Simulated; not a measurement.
**Na₂BeF₄: Electric field gradients**

The cell is a Materials Project structure (computed, not necessarily an observed phase).

```cif
data_Na2BeF4
_symmetry_space_group_name_H-M 'P2_1/c'
_symmetry_Int_Tables_number 14
_cell_length_a 5.5045
_cell_length_b 7.9140
_cell_length_c 8.7309
_cell_angle_alpha 90.000
_cell_angle_beta 118.389
_cell_angle_gamma 90.000
loop_
_atom_site_label
_atom_site_type_symbol
_atom_site_symmetry_multiplicity
_atom_site_Wyckoff_symbol
_atom_site_fract_x
_atom_site_fract_y
_atom_site_fract_z
Na1 Na 4 e 0.5858 0.3429 0.3726
Na5 Na 4 e 0.8532 0.4863 0.1332
Be Be 4 e 0.2456 0.3046 0.5374
F13 F 4 e 0.5134 0.8184 0.4324
F17 F 4 e 0.7880 0.9356 0.1032
F21 F 4 e 0.6737 0.8943 0.7891
F25 F 4 e 0.0193 0.6949 0.0222
```

One atom of each set is listed.

All values are calculated (DFT, r2SCAN, plane waves and PAW, scalar-relativistic, 500 eV cutoff, Γ-centred 5×3×3 k-points, Fermi–Dirac smearing 0.02 eV), not measured.

V_zz is the principal component of the electric field gradient with the largest magnitude, η = (V_xx − V_yy)/V_zz and C_Q = eQV_zz/h.

²³Na: I = 3/2, Q = 104.0 mb; ⁹Be: I = 3/2, Q = 52.88 mb. Nuclear quadrupole moments: year-2017 set (Pyykkö).

```
site  atoms                               first shell  V_xx, V_yy, V_zz (10²¹ V/m²)     η  C_Q (MHz)
 Na1      4                        7 F at 2.25–2.50 Å            -0.12, -0.51, 0.63  0.61       1.59
 Na5      4                        6 F at 2.24–2.42 Å            0.027, 0.50, -0.53  0.90      -1.33
  Be      4                        4 F at 1.54–1.56 Å         -0.008, -0.066, 0.073  0.79      0.094
 F13      4  1 Be at 1.56 Å; also 4 Na at 2.25–2.46 Å            -2.34, -2.91, 5.25  0.11          –
 F17      4  1 Be at 1.55 Å; also 3 Na at 2.24–2.50 Å            -2.28, -2.88, 5.16  0.12          –
 F21      4  1 Be at 1.54 Å; also 3 Na at 2.24–2.37 Å            -1.62, -3.19, 4.82  0.33          –
 F25      4  1 Be at 1.56 Å; also 3 Na at 2.25–2.31 Å            -2.23, -2.87, 5.10  0.13          –
```

At F13, F17, F21 and F25 V_zz points along its bond to Be (within 5°) in each case.

F has no stable isotope with a ground-state quadrupole moment in the table, so no C_Q is given.

The run took 55 s of wall time (55 s of CPU time) and 1.6 GiB at its peak, on 1 thread of Intel Xeon 6975P-C (Granite Rapids) (x86_64; 32 cores open to the job, memory cap 2.5 GiB, no GPU), a shared host with a load of 0.4 a core.
